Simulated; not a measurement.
# Zr₃O: frozen-core PAW against all-electron methods

```
Zr O
1.0
     5.61720    0.00000    0.00000
    -2.80860    4.86464    0.00000
     0.00000    0.00000    5.18500
Zr O
6 2
Direct
  0.33330 0.00000 0.00000
  0.33330 0.33330 0.50000
  0.00000 0.33330 0.00000
  0.66670 0.00000 0.50000
  0.66670 0.66670 0.00000
  0.00000 0.66670 0.50000
  0.33333 0.66667 0.25000
  0.66667 0.33333 0.75000
```

Atoms are numbered in the order listed.

The conventional cell has a = 5.617 Å, b = 5.617 Å, c = 5.185 Å, α = 90.00°, β = 90.00°, γ = 120.00°. Zr (atom 1) is surrounded by 2 O at 2.28 Å. O (atom 7) is surrounded by 6 Zr at 2.28 Å.

The cell is COD entry 1521833, as deposited and not checked against the literature; nothing was relaxed. Its inner coordinates are ideal values, not refined ones.

All numbers are computed: DFT, PBE, PAW with the program's default frozen-core files, scalar-relativistic; DFT, PBE, all-electron LAPW, scalar-relativistic.

For PAW: a Γ-centred 4×4×4 k mesh, Fermi–Dirac smearing of 0.03 eV, cutoff 420 eV, no spin polarisation; the mesh is coarse along some axis. LAPW targets a basis error of 1 meV/atom. The runs share mesh, smearing and spin set-up. Plane-wave (PAW) pressures include the program's estimate of the Pulay term.

Stress and pressure are positive in compression.

Levels count from the Fermi level.

PAW results:

| quantity | PAW |
| --- | --- |
| pressure (GPa) | 1.86 |
| stress xx (GPa) | 1.58 |
| stress zz (GPa) | 2.43 |
| force on Zr1, x (eV/Å) | 0.499 |
| highest filled level at M (eV) | -0.426 |
| lowest empty level at M (eV) | 0.615 |
| highest filled level at Γ (eV) | -0.953 |
| lowest empty level at Γ (eV) | 0.134 |
| highest filled level at A (eV) | -0.040 |
| lowest empty level at A (eV) | 0.031 |

**Question.** What does full-potential LAPW give for the same quantities?

**Answer.** 
```tsv
quantity	LAPW
pressure (GPa)	1.89
stress xx (GPa)	1.61
stress zz (GPa)	2.46
force on Zr1, x (eV/Å)	0.498
highest filled level at M (eV)	-0.426
lowest empty level at M (eV)	0.615
highest filled level at Γ (eV)	-0.953
lowest empty level at Γ (eV)	0.134
highest filled level at A (eV)	-0.040
lowest empty level at A (eV)	0.032
```

Time and hardware: of two timed runs behind this (inputs of 8 atoms), the shorter took 48 s of wall time and the longer 2.1 min, on 4 threads (processor not recorded). The program was a development build.
